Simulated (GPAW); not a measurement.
Write an ASE script for GPAW 26.7.0 that does the following.

- Task: relaxation of cell and atoms
- Functional: RPBE
- Dispersion: D3(BJ)
- Potentials or basis: the program's PAW data sets (release 1.2.1) made for this functional
- Cutoff: 600 eV
- Basis: pw
- k mesh: 5 × 5 × 3
- Occupations: fermi-dirac, width 0.05 eV
- Spin: no spin polarisation
- Maxiter: 150
- Optimizer: BFGS
- Fmax: 0.05 eV/Å
- Max steps: 60

Crystal: CdS (Greenockite).

```xyz
4
Lattice="4.1500 0.0000 0.0000 -2.0750 3.5940 0.0000 0.0000 0.0000 6.7370" Properties=species:S:1:pos:R:3 pbc="T T T"
Cd    2.0750    1.1980    3.3685
Cd    0.0000    2.3960    0.0000
S     2.0750    1.1980    5.8949
S     0.0000    2.3960    2.5264
```

These files were run (other wordings do the same):

run.py

```python
from ase import Atoms
from ase.calculators.mixing import SumCalculator
from ase.filters import FrechetCellFilter
from ase.io import write
from ase.optimize import BFGS
from dftd3.ase import DFTD3
from gpaw import GPAW, PW

atoms = Atoms(['Cd', 'Cd', 'S', 'S'],
              cell=[[4.15, 0.0, 0.0],
                    [-2.075, 3.5940054257, 0.0],
                    [0.0, 0.0, 6.737]],
              scaled_positions=[[0.6666666667, 0.3333333333, 0.5],
                                [0.3333333333, 0.6666666667, 0.0],
                                [0.6666666667, 0.3333333333, 0.875],
                                [0.3333333333, 0.6666666667, 0.375]],
              pbc=True)

calc = GPAW(mode=PW(600),
            xc='RPBE',
            kpts={'size': (5, 5, 3), 'gamma': True},
            occupations={'name': 'fermi-dirac', 'width': 0.05},
            nbands=31,
            convergence={'density': 1e-05, 'energy': 1e-05},
            maxiter=150,
            txt='gpaw.txt')
atoms.calc = SumCalculator([calc, DFTD3(method='rpbe', damping='d3bj')])
opt = BFGS(FrechetCellFilter(atoms), trajectory='relax.traj', logfile='-')
done = opt.run(fmax=0.05, steps=60)
calc.write('gs.gpw')
write('result.traj', atoms)
print('Converged:', done)
print('Cell:', atoms.cell.cellpar().round(4))
print('Volume:', round(atoms.get_volume(), 4))
print(atoms.get_scaled_positions().round(5))
```

Potentials or basis: the program's PAW data sets (release 1.2.1) made for this functional, pw.

The run is started by

```console
$ OMP_NUM_THREADS=1 python run.py
```

It gave:

The relaxed volume is 23.23 Å³/atom, the relaxed cell is a = 4.045 Å, b = 4.045 Å, c = 6.559 Å, α = 90.00°, β = 90.00°, γ = 120.00° and the space group after relaxing (to 0.05 Å) is P6_3mc (No. 186). The energy gained by relaxing is 28.8 meV/atom. The ionic steps are 6. The pressure after relaxing is 0.0 GPa. The largest force after relaxing is 0.017 eV/Å. The band gap on the k mesh is 1.54 eV, direct and the dispersion energy per atom is -1.259 eV.

Caveat: the real-space grid changes only in steps as the cell moves.

Run time: 96 s on 1 thread of Arm Neoverse V2, on a shared host, peak memory 0.23 GiB.
